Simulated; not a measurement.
## TaTi under changes of volume

One of the cells (17.573 Å³/atom); the others are scaled copies at fixed shape and fractional positions:

```
CELL_PARAMETERS angstrom
1.63288 -2.29749 0.00000
1.63288 2.29749 0.00000
0.00000 0.00000 4.68413
ATOMIC_POSITIONS crystal
Ta 0.00000 0.00000 0.00000
Ti 0.50000 0.50000 0.50000
```

The cell comes from a database or a generator and needn't be the stable form of this composition.

* Program: an electronic-structure code
* Functional: r2SCAN
* Potentials or basis: all-electron LAPW, scalar-relativistic
* Cutoff: 272 eV (chosen from the basis error)
* Basis error allowed: 0.001 eV/atom
* k mesh: 10 × 10 × 6
* Occupations: fermi-dirac, width 0.05 eV
* Spin: no spin polarisation

| volume (Å³/atom) | energy over the lowest point (meV/atom) | pressure (GPa) |
| --- | --- | --- |
| 16.518 | 32.93 | 10.5 |
| 16.870 | 14.15 | 6.7 |
| 17.221 | ? | ? |
| 17.573 | 0.00 | -0.1 |
| 17.924 | 3.49 | -3.1 |
| 18.276 | 13.29 | -5.8 |
| 18.627 | 28.87 | -8.3 |

Task: What does the run at 17.221 Å³/atom give?

Result: Energy over the lowest point 3.37 meV/atom; pressure 3.2 GPa.

Worked out: A Birch-Murnaghan fit of order 3 (a polynomial in V^(-2/3)) to the other rows has its minimum at 17.57 Å³/atom with B0 = V·E''(V) = 156 GPa and B' = 3.0 at fixed shape and positions, which overstates the stiffness. It gives 3.39 meV/atom at 17.221 Å³/atom, against the run's 3.37, and -dE/dV = 3.2 GPa, against 3.2.

Energies are extrapolated to zero smearing.

The runs don't all hold the same shells in valence.

Cost: 7 timed runs behind this (r2SCAN single point; inputs of 2 atoms) took 41 to 46 s of wall time each (median 45 s), on one thread of Arm Neoverse V2. Launch command: `dft run input.yaml --threads 1 --pin off --max-ram 3072MiB --backend cpu --events-out ev --progress --plain --runs-dir out`. The hosts were shared, so the times are rough. The program was a development build.
